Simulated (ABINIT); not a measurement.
## BiO: single point with PBEsol

Crystal: BiO.

```
CELL_PARAMETERS angstrom
1.99990 1.15464 3.12233
-1.99990 1.15464 3.12233
0.00000 -2.30928 3.12233
ATOMIC_POSITIONS crystal
Bi 0.01275 0.01341 0.99617
O 0.26991 0.27340 0.26041
```

The cell comes from a database or a generator and needn't be the stable form of this composition.

The cell isn't the ideal one: atoms moved at random, drawn with an rms of 0.05 Å.

```
Program             : ABINIT 10.8.3 (patched build)
Task                : single point
Functional          : PBEsol
Potentials or basis : PseudoDojo NC SR PBEsol v0.4.1 standard
Cutoff              : 1143 eV
k mesh              : 8 × 8 × 8
Occupations         : fermi-dirac, width 0.05 eV
Spin                : no spin polarisation
```

```json
{"Pressure": "-2.6 GPa", "Largest force": "0.040 eV/Å", "Band gap on the k mesh": "none (metal or under the smearing width)", "Valence electrons inside the program's atomic spheres": "Bi 10.69; O 5.98"}
```

Forces in eV/Å, atoms in the order of the input:
```
Bi  -0.007 -0.017  0.036
O    0.007  0.017 -0.036
```

Stress tensor (GPa, compression positive):
```
-2.71 -0.03 -0.04
-0.03 -2.54 -0.10
-0.04 -0.10 -2.55
```

Levels at points of the mesh, in eV from the Fermi level:
```
           k point  band 8  band 9  band 10  band 11  band 12  band 13
(0.00, 0.00, 0.00)   -4.40   -4.34    -4.11     2.03     2.09     2.36
(0.50, 0.00, 0.00)   -4.91   -4.72    -4.59     0.19     2.44     2.80
(0.00, 0.50, 0.00)   -4.90   -4.69    -4.59     0.19     2.45     2.79
(0.50, 0.50, 0.00)   -5.74   -5.49    -2.73    -2.02     3.13     3.17
(0.00, 0.00, 0.50)   -4.88   -4.67    -4.58     0.20     2.49     2.77
(0.50, 0.00, 0.50)   -5.76   -5.47    -2.76    -1.99     3.15     3.17
(0.00, 0.50, 0.50)   -5.78   -5.46    -2.78    -1.97     3.15     3.18
(0.50, 0.50, 0.50)   -5.17   -4.94    -4.87     0.41     2.20     2.32
```

Wall time 8.1 min on 1 thread of Arm Neoverse V2 (shared host), peak memory 0.3 GiB.

Caveat: spin-orbit coupling is left out, which moves the levels of the heavy elements; an odd number of electrons without spin polarisation forces a metal; a magnetic or distorted state may lie lower.
